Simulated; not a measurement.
Si: from supercell energies to defect levels (Al on the Si site)

All numbers below come from DFT PBE, scalar-relativistic, plane waves, PAW. (420 eV cutoff, 2×2×2 k-mesh, Gaussian smearing of 0.01 eV, collinear spin in charge 0 alone)

Host crystal, relaxed:

```
Si
1.0
     0.00000    2.73505    2.73505
     2.73505    0.00000    2.73505
     2.73505    2.73505    0.00000
Si
2
Direct
  0.75000 0.75000 0.75000
  0.50000 0.50000 0.50000
```

The Al on the Si site was set at (0.750, 0.750, 0.750) of the host cell, in a supercell of 16 sites (327 Å³), relaxed at fixed cell in each charge q, from a start with the atoms near it displaced at random. The host's Kohn–Sham gap is 0.61 eV and its static dielectric constant 13.0 (mean). For each charge: the supercell's free energy over the neutral one with q electrons exchanged at the valence band top, F(q) − F(0) + qE_v; the image-charge term; and the term that aligns the potential far from the defect with the host's.

```tsv
q	F(q) − F(0) + qE_v (eV)	image charge (eV)	alignment (eV)
0	0.000	0.000	0.000
-1	0.169	0.232	0.114
```

Q: Add the terms and find the levels between neighbouring charges, ε(q/q′) = [A(q′) − A(q)]/(q − q′), with and without the two corrections.

A: A(q): 0.000 eV for 0, 0.515 eV for -1.
| level | corrected (eV over E_v) | uncorrected (eV) |
| --- | --- | --- |
| (0/-1) | 0.52 | 0.17 |

As a check, a point charge in a simple cubic cell of this volume has q²αe²/(2εL) = 0.228 q² eV (e² = 14.40 eV Å, α = 2.837, L = 6.89 Å); the shape of the real cell can change it somewhat. The term grows as q², so it pushes donor levels down and acceptor levels up. The program doubts the alignment for q = -1, so levels beside it are uncertain by about that term.

Q: Which of these charges is lowest with the Fermi level at the valence band top, at mid-gap and at the conduction band bottom?

A: The line A(q) + qE_F that lies lowest gives the charge: 0 at E_F = 0.00 eV, 0 at E_F = 0.30 eV, -1 at E_F = 0.61 eV. In charge 0 the cell has partly filled levels, from a carrier spread over the host's bands, a defect level that the small cell broadens into a band, or a degenerate defect level, so the levels beside it are doubtful. Charges beyond those computed could lie lower near the band edges.

Q: The neutral defect forms at 0.84 eV with atoms taken from and returned to the elements. What are the formation energies at those three Fermi levels, and what share of sites would hold the defect at 1200 K with E_F at mid-gap, if the host still stood at that temperature?

A: E_f = E_f(0) + A(q) + qE_F = 0.84, 0.84, 0.75 eV. In the dilute limit the share is exp(−E_f/k_BT) = exp(−0.845/0.1034) = 2.8×10⁻⁴, leaving out degeneracy and vibrational entropy. Both elements stand at their elemental potentials, a limit that the host or competing compounds often put out of reach. The small cell and the narrow Kohn–Sham gap leave errors of tenths of an eV or more, which change the share by orders of magnitude.

Cost: 3 runs of about 5 core-minutes in all, on Intel Xeon Processor @ 2.10GHz (Emerald Rapids) (shared hosts).